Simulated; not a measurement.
The cell is Sr2HN (R-3m) from a database of computed structures; cell and atoms were relaxed with r2SCAN. The symmetry is R-3m (No. 166, trigonal); a = 3.806 Å, c = 18.934 Å in the conventional setting, 19.79 Å³ an atom. Around Sr lie 3 N at 2.58 Å and 3 H at 2.84 Å; around H lie 6 Sr at 2.84 Å; around N lie 6 Sr at 2.58 Å.

```
CELL_PARAMETERS angstrom
1.90284 1.09860 6.31133
-1.90284 1.09860 6.31133
0.00000 -2.19721 6.31133
ATOMIC_POSITIONS crystal
Sr 0.76152 0.76152 0.76152
Sr 0.23848 0.23848 0.23848
H 0.00000 0.00000 0.00000
N 0.50000 0.50000 0.50000
```

The questions ask for values computed with an electronic-structure code on this geometry. Non-magnetic throughout; all numbers are computed.

Given (8×8×8 mesh): PBE gives an indirect gap of 1.84 eV, from T–H₂ (0.70 of the way from T) to L; the least direct gap is 1.85 eV at L. Least and direct gap differ so little that the kind isn't settled.

**Question.** How does the gap change from PBE to r2SCAN (8×8×8)?

**Answer.** r2SCAN gives an indirect gap of 2.11 eV, from T–H₂ (0.70 of the way from T) to L; the least direct gap is 2.12 eV at L. Least and direct gap differ so little that the kind isn't settled. The gap differs by +0.27 eV from PBE's.

**Question.** What does HSE06+SOC give for the gap (4×4×4 mesh)?

**Answer.** The HSE06+SOC gap is direct at L: 2.71 eV. The gap differs by +0.87 eV from PBE's.

**Question.** What does G0W0@PBE with 586 empty bands, a screening cutoff of 220 eV and a 4×4×4 mesh give?

**Answer.** 2.64 eV (PBE's gap over the path plus the quasiparticle shift read on the mesh). Over the mesh points the PBE gap of 1.84 eV becomes a quasiparticle gap of 2.64 eV (direct at L), a change of +0.80 eV. Renormalisation factors Z lie between 0.69 and 0.78. G0W0 values are finite-basis, finite-mesh values.

**Question.** Roughly how does the cost of the DDH-PBE0 run (6×6×6) compare with r2SCAN's (8×8×8)?

**Answer.** About 22 times as much (6 core-minutes against 17 core-seconds, on 2 threads of Arm Neoverse V1, on a shared host).

**Question.** How strongly does the crystal screen a field with clamped ions (r2SCAN)?

**Answer.** ε∞: 5.13 along x and y, 4.85 along z. Born charges, averaged over directions: Sr +2.18, H -1.22, N -3.14 e.

**Question.** Relaxed again with PBEsol, is the cell stable at the zone centre, and where do its optical modes lie?

**Answer.** All optical modes at Γ are real, from 107 to 699 cm⁻¹ without the longitudinal term; this says nothing of other wave vectors. With the long-range field the highest mode reaches 815 cm⁻¹.

**Question.** How do the levels compare, in gap and in cost?

**Answer.** Taking G0W0@PBE (586 empty bands, 220 eV, 4×4×4), 2.64 eV, as the yardstick (a computed one, not at the basis limit), HSE06 comes nearest, +0.08 eV off, at about 20 times r2SCAN's cost; G0W0 itself took about 110 times r2SCAN's cost. The others: DDH-PBE0 +0.32, r2SCAN -0.53, PBE0 +0.78, PBE -0.80, LDA -0.92 eV. The yardstick still moved by +0.14 eV in its last step of bands and cutoff, so this order can change. r2SCAN covers 31 % of the step from PBE to HSE06, while HSE06 needs about 20 times r2SCAN's cost (on a coarser mesh). Direct and least gap lie within 0.04 eV at some levels, so the kind of gap isn't settled.

Only the levels marked +SOC include spin-orbit coupling.

Where an edge lies off the special points, it is a point of the mesh or the k point where a search put PBE's edge or least direct gap, reused for the other functionals, whose own edges may lie a little apart; PBE's own value is read along its path and can be a few hundredths of an eV high.

The meshes of the hybrids are coarse, so their gaps aren't converged to the digits shown.

Set aside, since their points miss a band edge that the other levels read or their mesh is too coarse: LC-ωPBE.
